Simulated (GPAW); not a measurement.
The system is TaS2.

```
CELL_PARAMETERS angstrom
3.33852 0.00000 0.00000
-1.66926 2.89124 0.00000
0.00000 0.00000 12.55107
ATOMIC_POSITIONS crystal
Ta 0.00000 0.00000 0.75000
Ta 0.00000 0.00000 0.25000
S 0.33333 0.66667 0.37347
S 0.66667 0.33333 0.62653
S 0.66667 0.33333 0.87347
S 0.33333 0.66667 0.12653
```

The cell is a database's computed one.

| Property | Result |
| --- | --- |
| Program | GPAW 26.7.0 |
| Task | relaxation of cell and atoms |
| Functional | revPBE |
| Dispersion | D3(BJ) |
| Potentials or basis | the program's PAW data sets (release 1.2.1) made for this functional |
| Cutoff | 600 eV |
| Basis | pw |
| k mesh | 6 × 6 × 2 |
| Occupations | fermi-dirac, width 0.05 eV |
| Spin | no spin polarisation |

At the start: pressure -2.6 GPa; volume 20.19 Å³/atom.

Where does the relaxation end?

Over 13 steps the energy falls by 50.5 meV/atom and the volume is 17.59 Å³/atom (-12.9 %); space group P6_3/mmc (No. 194, to 0.05 Å).

Step by step:
| step | energy change (eV) | largest force (eV/Å) | pressure (GPa) | volume (Å³) |
| --- | --- | --- | --- | --- |
| 1 | 0.0000 | 0.4176 | -2.65 | 121.15 |
| 2 | -0.0155 | 0.3348 | -2.86 | 120.86 |
| 3 | -0.0894 | 0.2206 | -3.80 | 117.95 |
| 4 | -0.1062 | 0.2510 | -3.38 | 116.78 |
| 5 | -0.1480 | 0.1076 | -0.73 | 112.76 |
| 6 | -0.1585 | 0.0496 | 0.42 | 111.77 |
| 7 | -0.1705 | 0.2364 | 1.42 | 111.01 |
| 8 | -0.1888 | 0.4081 | 2.25 | 110.02 |
| 9 | -0.2279 | 0.5905 | 3.15 | 107.80 |
| 10 | -0.2707 | 0.5324 | 2.86 | 105.56 |
| 11 | -0.2936 | 0.2602 | 1.33 | 104.98 |
| 12 | -0.3020 | 0.0527 | 0.03 | 105.68 |
| 13 | -0.3029 | 0.0018 | -0.02 | 105.51 |

Final structure:
```
CELL_PARAMETERS angstrom
3.27858 0.00000 0.00000
-1.63929 2.83933 0.00000
0.00000 0.00000 11.33454
ATOMIC_POSITIONS crystal
Ta 0.00000 0.00000 0.75000
Ta 0.00000 0.00000 0.25000
S 0.33333 0.66667 0.38895
S 0.66667 0.33333 0.61105
S 0.66667 0.33333 0.88895
S 0.33333 0.66667 0.11105
```

Caveat: the k mesh is coarse (spacing up to 0.36 Å⁻¹), so the values aren't converged; the real-space grid changes only in steps as the cell moves.

Time and hardware: the revPBE+D3(BJ) cell relaxation behind this (6 atoms in its input) took 9.2 min on one thread of Arm Neoverse V1. The host was shared with other jobs.
